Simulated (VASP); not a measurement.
# TaS2 (R3m) in VASP: equation of state

Aim: energy against volume of TaS2 in PBE, for its equilibrium volume and stiffness.

All numbers are computed with VASP 6.6.1; they aren't measurements. Logs are shortened: lines on timing, memory, paths and dates and some standing lists are left out, and cuts for length are marked.

**1. The structure**

It takes space group R3m (No. 160, trigonal). The conventional cell has a = 3.338 Å, b = 3.338 Å, c = 18.985 Å, α = 90.00°, β = 90.00°, γ = 120.00°. Ta (site symmetry 3m) has 6 S at 2.47 Å as nearest neighbours. S (site symmetry 3m) has 3 Ta at 2.47 Å as nearest neighbours. S (site symmetry 3m) is surrounded by 3 Ta at 2.47 Å.

Measurements of this composition are mostly on another form, of space group No. 194.

**2. Equation of state, PBE, 19.13 Å³/atom (volume scaled by 0.94)**

INCAR reads:

```
ALGO = Normal ; EDIFF = 1E-7
ENCUT = 520 ; GGA = PE
ISIF = 2 ; ISMEAR = -1
LASPH = T ; LCHARG = F
LREAL = F ; LWAVE = F
NBANDS = 18 ; NELM = 80
PREC = Accurate ; SIGMA = 0.05
```

KPOINTS reads:

```
k-points
0
Gamma
  9 9 9
```

POSCAR reads:

```
TaS2
1.0
    1.6347460483      0.9438210711      6.1992260361
   -1.6347460483      0.9438210711      6.1992260361
    0.0000000000     -1.8876421421      6.1992260361
Ta S
1 2
Direct
    0.1667489900      0.1667489900      0.1667489900
    0.4184459300      0.4184459300      0.4184459300
    0.5818050800      0.5818050800      0.5818050800
```

Potentials or basis: VASP PAW PBE potentials, release 64 (Ta_pv, S).

Command:

```
cat potpaw_PBE.64/Ta_pv/POTCAR potpaw_PBE.64/S/POTCAR > POTCAR
mpirun -np 1 vasp_std > vasp.out
```

OUTCAR:

```text
EDIFF = 1E-7
   ENCUT = 520
   GGA = PE
   ISIF = 2
   ISMEAR = -1
   LASPH = T
   LREAL = F
   NELM = 80
   PREC = Accurate

 Found     85 irreducible k-points:

 Following reciprocal coordinates:
            Coordinates               Weight
  0.000000  0.000000  0.000000      1.000000
  0.111111  0.000000  0.000000      6.000000
  0.222222  0.000000  0.000000      6.000000
  0.333333  0.000000  0.000000      6.000000
  0.444444  0.000000  0.000000      6.000000
  0.111111  0.111111  0.000000      6.000000
   k-points           NKPTS =     85   k-points in BZ     NKDIM =     85   number of bands    NBANDS=     18
   number of dos      NEDOS =    301   number of ions     NIONS =      3
   total plane-waves  NPLWV = 110592
   dimension x,y,z NGX =    48 NGY =   48 NGZ =   48
   dimension x,y,z NGXF=    96 NGYF=   96 NGZF=   96
   ions per type =               1   2
   NGX,Y,Z   is equivalent  to a cutoff of  12.31, 12.31, 12.31 a.u.
   NGXF,Y,Z  is equivalent  to a cutoff of  24.63, 24.63, 24.63 a.u.
 SYSTEM =  unknown system
   PREC   = accura    normal or accurate (medium, high low for compatibility)
   ISTART =      0    job   : 0-new  1-cont  2-samecut
   ICHARG =      2    charge: 1-file 2-atom 10-const
   ISPIN  =      1    spin polarized calculation?
   LNONCOLLINEAR =      F non collinear calculations
   LSORBIT =      F    spin-orbit coupling
   LASPH  =      T    aspherical Exc in radial PAW
   ENCUT  =  520.0 eV  38.22 Ry    6.18 a.u.  12.05 12.05 12.05*2*pi/ulx,y,z
   NELM   =     80;   NELMIN=  2; NELMDL= -5     # of ELM steps
   EDIFF  = 0.1E-06   stopping-criterion for ELM
   LREAL  =      F    real-space projection
   EDIFFG = 0.1E-05   stopping-criterion for IOM
   NSW    =      0    number of steps for IOM
   IBRION =     -1    ionic relax: 0-MD 1-quasi-New 2-CG
   NFREE  =      0    steps in history (QN), initial steepest desc. (CG)
   ISIF   =      2    stress and relaxation
   ISYM   =      2    0-nonsym 1-usesym 2-fastsym
   POTIM  = 0.5000    time-step for ionic-motion
   TEBEG  =    0.0;   TEEND  =   0.0 temperature during run
   PSTRESS=    0.0 pullay stress
   NELECT =      23.0000    total number of electrons
   NUPDOWN=      -1.0000    fix difference up-down
   EMIN   =  10.00;   EMAX   =-10.00  energy-range for DOS
   EFERMI =   0.00;   METHOD = LEGACY
   ISMEAR =    -1;   SIGMA  =   0.05  broadening in eV -4-tet -1-fermi 0-gaus
   EFERMI_NEDOS =   21; number of points for ismear=-14 and -15
   IALGO  =     38    algorithm
   IMIX   =      4    mixing-type and parameters
     AMIX     =   0.40;   BMIX     =  1.00
     AMIX_MAG =   1.60;   BMIX_MAG =  1.00
  volume/ion in A,a.u.               =      19.13       129.09
  Fermi-wavevector in a.u.,A,eV,Ry     =   1.207002  2.280902 19.821690  1.456853
  Thomas-Fermi vector in A             =   2.342652
   LORBIT       =      0    0 simple, 1 ext, 2 COOP (PROOUT), +10 PAW based schemes
   GGA     = PE    functional components
   LHFCALC =     F    Hartree Fock is set to
   AEXX    =    0.0000 exact exchange contribution
   IVDW    =     0    specifies the selected vdW correction
   LEPSILON=     F    determine dielectric tensor
   LRPA    =     F    only Hartree local field effects (RPA)
 non-spin polarized calculation
  energy-cutoff  :      520.00
  volume of cell :       57.39
 maximum number of plane-waves:      1570
   NGX = 23   NGY = 23   NGZ = 23

 number of electron      23.0000002 magnetization

 Free energy of the ion-electron system (eV)
  ---------------------------------------------------
  ext. energy  EPLUGINS =         0.00000000
  ---------------------------------------------------
  free energy    TOTEN  =       -23.09128292 eV

  energy without entropy =      -23.07353932  energy(sigma->0) =      -23.08241112

 E-fermi :   4.7040     XC(G=0): -10.4170

 val. band max:        4.6882708056   @ k =  -0.4444   0.1111  -0.0000
 cond. band min:       4.7095708458   @ k =  -0.3333   0.2222   0.1111
 fundamental gap:      0.0213000402
 Fermi energy:         4.7040179808

 k-point     1 :       0.0000    0.0000    0.0000
  band No.  band energies     occupation
      1     -29.6214      2.00000
      2     -29.4605      2.00000
      3     -29.4605      2.00000
      4      -9.7421      2.00000
      5      -7.6957      2.00000
      6      -1.5828      2.00000
[... 10 lines left out ...]
     17       9.7329      0.00000
     18      13.0300      0.00000

 k-point     2 :       0.1111    0.0000    0.0000
  band No.  band energies     occupation
      1     -29.6125      2.00000
      2     -29.5065      2.00000
      3     -29.4709      2.00000
      4      -9.5488      2.00000
      5      -7.6602      2.00000
      6      -1.3525      2.00000
[... 10 lines left out ...]
     17      10.6221      0.00000
     18      13.7569      0.00000

 k-point     3 :       0.2222    0.0000    0.0000
  band No.  band energies     occupation
      1     -29.6208      2.00000
      2     -29.5901      2.00000
      3     -29.4970      2.00000
      4      -9.0274      2.00000
      5      -7.5638      2.00000
      6      -0.8053      2.00000
[... 10 lines left out ...]
     17      12.1381      0.00000
     18      13.7735      0.00000

 k-point     4 :       0.3333    0.0000    0.0000
  band No.  band energies     occupation
      1     -29.7478      2.00000
      2     -29.5644      2.00000
      3     -29.5265      2.00000
      4      -8.3564      2.00000
      5      -7.4413      2.00000
      6      -0.7892      2.00000
[... 10 lines left out ...]
     17      11.8351      0.00000
     18      13.0303      0.00000

 k-point     5 :       0.4444    0.0000    0.0000
  band No.  band energies     occupation
      1     -29.8290      2.00000
      2     -29.5475      2.00000
      3     -29.5456      2.00000
      4      -7.8467      2.00000
      5      -7.3543      2.00000
      6      -1.2746      2.00000
[... 10 lines left out ...]
     17      10.5635      0.00000
     18      12.4745      0.00000

 k-point     6 :       0.1111    0.1111    0.0000
  band No.  band energies     occupation
      1     -29.6125      2.00000
      2     -29.5065      2.00000
      3     -29.4709      2.00000
      4      -9.5429      2.00000
      5      -7.6725      2.00000
      6      -1.3235      2.00000
[... 10 lines left out ...]
     17      10.6309      0.00000
     18      13.7914      0.00000

 [... further k-points ...]

------------------------ aborting loop because EDIFF is reached ----------------------------------------

  FORCE on cell =-STRESS in cart. coord.  units (eV):
  Direction    XX          YY          ZZ          XY          YZ          ZX
  --------------------------------------------------------------------------------------
  -------------------------------------------------------------------------------------
  Total        3.5003195      3.5003195      4.2123272      0.0000000      0.0000000      0.0000000
  in kB       97.7213771     97.7213771    117.5990994      0.0000000      0.0000000      0.0000000
  external PRESSURE =     104.3472845 kB  Pullay stress =       0.0000000 kB

 VOLUME and BASIS-vectors are now :
 -----------------------------------------------------------------------------
  energy-cutoff  :      520.00
  volume of cell :       57.39
      direct lattice vectors                 reciprocal lattice vectors
     1.634746048  0.943821071  6.199226036     0.305857904  0.176587143  0.053770153
    -1.634746048  0.943821071  6.199226036    -0.305857904  0.176587143  0.053770153
     0.000000000 -1.887642142  6.199226036     0.000000000 -0.353174286  0.053770153

 POSITION                                       TOTAL-FORCE (eV/Angst)
 -----------------------------------------------------------------------------------
      0.00000      0.00000      3.10114         0.000000     -0.000000     -0.009681
      0.00000      0.00000      7.78212         0.000000     -0.000000     -1.218286
      0.00000      0.00000     10.82022         0.000000      0.000000      1.227967
 -----------------------------------------------------------------------------------
    total drift:                                0.000000      0.000000      0.000098

  FREE ENERGIE OF THE ION-ELECTRON SYSTEM (eV)
  ---------------------------------------------------
  free  energy   TOTEN  =       -23.0912829201 eV

  energy  without entropy=      -23.0735393201  energy(sigma->0) =      -23.08241112
```

Run time: 3.3 min. Hardware: 1 thread of AMD EPYC 9R45 (Zen 5), shared host; peak memory 0.32 GiB.

Results:

```
Free energy            : -23.0913 eV
Pressure               : 10.4 GPa
Largest force          : 1.228 eV/Å
Band gap on the k mesh : none (metal or under the smearing width)
```

Caveat: forces of over 1 eV/Å show positions far from the minimum, so gaps and moduli don't describe the material at rest.

(Part 1 of 2 ends here.)
